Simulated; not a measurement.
Level of theory: DFT PBE, scalar-relativistic, plane waves, PAW. Cutoff 420 eV, Γ-centred meshes of about 0.25 Å⁻¹ or finer for metals and 0.3 Å⁻¹ for insulators (2π included), Gaussian smearing. No spin polarisation.

All energies are static (0 K, no zero-point motion).

Two forms of Y2Al3Si2 were relaxed alike.

A.

```xyz
7
Lattice="4.4359 0.0000 0.0000 0.0000 2.9968 5.4592 0.0000 -2.9968 5.4592" Properties=species:S:1:pos:R:3 pbc="T T T"
Y     0.0000    0.0000    6.0310
Y     2.2179    0.0000    2.1340
Al    0.0000    0.0000    0.0788
Al    2.2179   -1.6020    4.7259
Al    2.2179    1.6020    4.7259
Si    0.0000   -1.7601    3.2785
Si    0.0000    1.7601    3.2785
```

B.

```xyz
7
Lattice="5.1584 0.0000 0.0000 2.2170 5.0568 0.0000 1.9394 -0.7911 5.4940" Properties=species:S:1:pos:R:3 pbc="T T T"
Y     4.9948    0.7378    0.0193
Y     3.6255    3.2543    2.3580
Al    3.9381    0.1453    3.0583
Al    6.6010    3.1535    4.7848
Al    6.4102    1.2415    2.7632
Si    6.1880    3.2500    1.2325
Si    4.4872    1.8580    4.9800
```

Question: Which form is favoured at zero pressure, and by what margin per atom?

Answer: A is lower, by 51 meV/atom. A has space group Amm2 (No. 38), 20.7 Å³/atom and no gap on its mesh; B has space group P1 (No. 1), 20.5 Å³/atom and no gap. Counting Al or Y atoms around Si (for each partner element, those within 1.25 times its shortest distance or 1.15 times the sum of covalent radii, where it is the nearest in units of that sum or under 1.3; a plus sign parts groups by distance over the sum of covalent radii; a slash parts the counts of unlike sites), A has Si 7 and B has Si 7/7+1. A and B both hold Si–Si pairs. In A, Y on its first site has 2 Si at 2.98 Å, 6 Al at 3.03–3.04 Å, 2 Si at 3.27 Å and 4 Y at 4.04 Å; around Al on a site of symmetry mm2 lie 2 Si at 2.58 Å, 4 Al at 2.74 Å and 4 Y at 3.02–3.04 Å; Si is surrounded by 1 Si at 2.47 Å, 3 Al at 2.58–2.65 Å, 3 Y at 2.98–3.05 Å and 1 Y at 3.27 Å; 2 more sites not described. In B, around Y on its first site lie 5 Si at 3.00–3.36 Å, 7 Al at 3.08–3.31 Å, 3 Y at 3.63–3.79 Å and 1 Al at 3.88 Å; around Al on its first site lie 2 Si at 2.63–2.67 Å, 2 Al at 2.72 Å, 1 Al at 2.92 Å, 5 Y at 3.20–3.35 Å and 1 Y at 3.88 Å; Si on its first site has 1 Si at 2.39 Å, 3 Al at 2.54–2.67 Å, 2 Y at 2.80–2.83 Å and 2 Y at 3.00–3.03 Å; 4 more sites not described. Both come from trial cells of a structure search. A measured cell (COD), relaxed alike to C2/m, lies 162 meV/atom below the lower of the two.

With atoms moved at random, A and B came back.

Timing: 3 of the runs behind this (PBE cell relaxation; inputs of 7 atoms) took 2.2 to 3.4 min of wall time each, on one thread of Intel Xeon at 2.7 GHz. Launch command: `dft run input.yaml --threads 1 --pin off --max-ram 2560MiB --backend cpu --events-out ev --progress --plain --runs-dir out`. The hosts were shared with other jobs. The program was a development build.
